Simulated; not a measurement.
Method: DFT PBE, scalar-relativistic, plane waves, PAW.

Structure of NaBi:

```yaml
crystal:
  lattice:
    - [3.42376, 0.00000, 0.00000]
    - [0.00000, 3.42376, 0.00000]
    - [0.00000, 0.00000, 4.95470]
  atoms:
    - { symbol: Na, position: [0.50000, 0.50000, 0.50000] }
    - { symbol: Bi, position: [0.00000, 0.00000, 0.00000] }
```

Cutoff 420 eV; k points 12×12×10 on the computed 2-atom cell (Γ-centred); Gaussian smearing, width 0.10 eV; no spin polarisation.

Levels along Γ–X–M–Γ–Z–R–A–Z | X–R | M–A, in eV from the Fermi level, sorted by energy at each point. Points in fractions of the primitive reciprocal vectors: Γ (0.000 0.000 0.000), X (0.000 0.500 0.000), M (0.500 0.500 0.000), Z (0.000 0.000 0.500), R (0.000 0.500 0.500), A (0.500 0.500 0.500).
```tsv
point	k (1/Å, with 2π)	band 10	band 11	band 12	band 13	band 14	band 15
Γ	0.000	-11.80	-2.00	0.36	2.95	2.95	6.20
-	0.131	-11.75	-1.94	0.39	2.21	3.01	6.49
-	0.262	-11.59	-1.76	0.21	1.15	3.18	6.69
-	0.393	-11.34	-1.49	-0.91	1.14	3.45	6.89
-	0.524	-11.02	-2.16	-1.14	1.52	3.78	6.33
-	0.655	-10.68	-3.21	-0.76	2.04	4.13	5.37
-	0.786	-10.39	-3.93	-0.45	2.61	4.40	4.71
X	0.918	-10.28	-4.19	-0.32	2.94	4.46	4.50
-	1.049	-10.23	-4.13	-0.25	2.91	3.92	4.51
-	1.180	-10.08	-3.95	-0.07	2.23	3.43	4.66
-	1.311	-9.84	-3.67	0.23	0.89	3.62	4.92
-	1.442	-9.53	-3.31	-0.41	0.61	3.99	4.33
-	1.573	-9.20	-2.92	-1.48	1.01	3.38	4.49
-	1.704	-8.94	-2.60	-2.21	1.35	2.71	5.08
M	1.835	-8.83	-2.47	-2.47	1.49	2.47	5.58
-	2.021	-9.04	-2.36	-2.31	1.22	2.96	4.71
-	2.206	-9.58	-2.03	-1.85	0.54	3.59	4.33
-	2.391	-10.25	-1.43	-1.10	-0.25	2.61	6.28
-	2.577	-10.88	-0.97	-0.60	-0.10	1.84	7.68
-	2.762	-11.38	-1.53	0.24	1.08	1.52	8.51
-	2.947	-11.70	-1.88	0.41	2.25	2.29	7.23
Γ	3.133	-11.80	-2.00	0.36	2.95	2.95	6.20
-	3.223	-11.80	-2.21	0.65	2.95	2.95	6.22
-	3.314	-11.78	-2.65	1.34	2.97	2.97	6.27
-	3.405	-11.74	-3.11	2.22	3.00	3.00	6.35
-	3.495	-11.71	-3.52	3.04	3.04	3.20	6.44
-	3.586	-11.68	-3.83	3.07	3.07	4.23	6.50
-	3.676	-11.65	-4.02	3.09	3.09	5.24	6.44
Z	3.767	-11.64	-4.08	3.10	3.10	6.00	6.11
-	3.898	-11.59	-4.02	2.34	3.16	6.14	6.39
-	4.029	-11.44	-3.82	0.93	3.34	5.87	6.71
-	4.160	-11.20	-3.51	-0.51	3.62	4.70	6.83
-	4.291	-10.89	-3.09	-1.81	3.50	3.97	7.20
-	4.422	-10.56	-2.88	-2.61	2.44	4.33	7.61
-	4.553	-10.29	-3.59	-2.17	1.66	4.61	7.97
R	4.684	-10.19	-3.85	-1.97	1.34	4.72	8.12
-	4.816	-10.13	-3.79	-1.91	1.41	4.02	8.05
-	4.947	-9.98	-3.62	-1.73	1.59	2.63	7.32
-	5.078	-9.74	-3.36	-1.44	1.17	1.90	6.03
-	5.209	-9.43	-3.02	-1.07	-0.17	2.31	4.88
-	5.340	-9.10	-2.67	-1.26	-0.65	2.80	3.94
-	5.471	-8.83	-2.38	-2.00	-0.27	3.31	3.31
A	5.602	-8.72	-2.27	-2.27	-0.11	3.07	3.57
-	5.787	-8.94	-2.13	-2.11	-0.44	3.51	3.54
-	5.973	-9.48	-1.72	-1.64	-1.23	3.71	3.99
-	6.158	-10.13	-2.13	-1.05	-0.87	4.29	4.53
-	6.344	-10.75	-2.94	-0.14	0.14	5.16	5.28
-	6.529	-11.23	-3.56	1.01	1.33	6.02	6.25
-	6.714	-11.54	-3.95	2.30	2.50	6.17	6.87
Z	6.900	-11.64	-4.08	3.10	3.10	6.00	6.11
X	6.900	-10.28	-4.19	-0.32	2.94	4.46	4.50
-	6.990	-10.28	-4.18	-0.46	3.16	3.74	4.51
-	7.081	-10.26	-4.13	-0.78	3.07	3.74	4.54
-	7.171	-10.24	-4.07	-1.15	2.49	4.54	4.58
-	7.262	-10.22	-3.99	-1.49	2.01	4.63	5.47
-	7.353	-10.20	-3.92	-1.75	1.65	4.68	6.47
-	7.443	-10.19	-3.87	-1.92	1.42	4.71	7.47
R	7.534	-10.19	-3.85	-1.97	1.34	4.72	8.12
M	7.534	-8.83	-2.47	-2.47	1.49	2.47	5.58
-	7.624	-8.82	-2.46	-2.46	1.37	2.49	5.69
-	7.715	-8.81	-2.43	-2.43	1.07	2.56	5.09
-	7.806	-8.79	-2.39	-2.39	0.71	2.66	4.57
-	7.896	-8.77	-2.35	-2.35	0.38	2.79	4.14
-	7.987	-8.74	-2.31	-2.31	0.11	2.92	3.83
-	8.077	-8.73	-2.28	-2.28	-0.05	3.03	3.63
A	8.168	-8.72	-2.27	-2.27	-0.11	3.07	3.57
```

Spin-orbit coupling is left out, which matters for the bands of heavy elements.

Run time: a run of the PBE single point behind this (2 atoms in its input) took 37 s (wall time) on one thread (processor not recorded). Command: `dft run input.yaml --threads 1 --pin off --max-ram 2560MiB --backend cpu --events-out ev --progress --plain --runs-dir out`. The program was a development build.
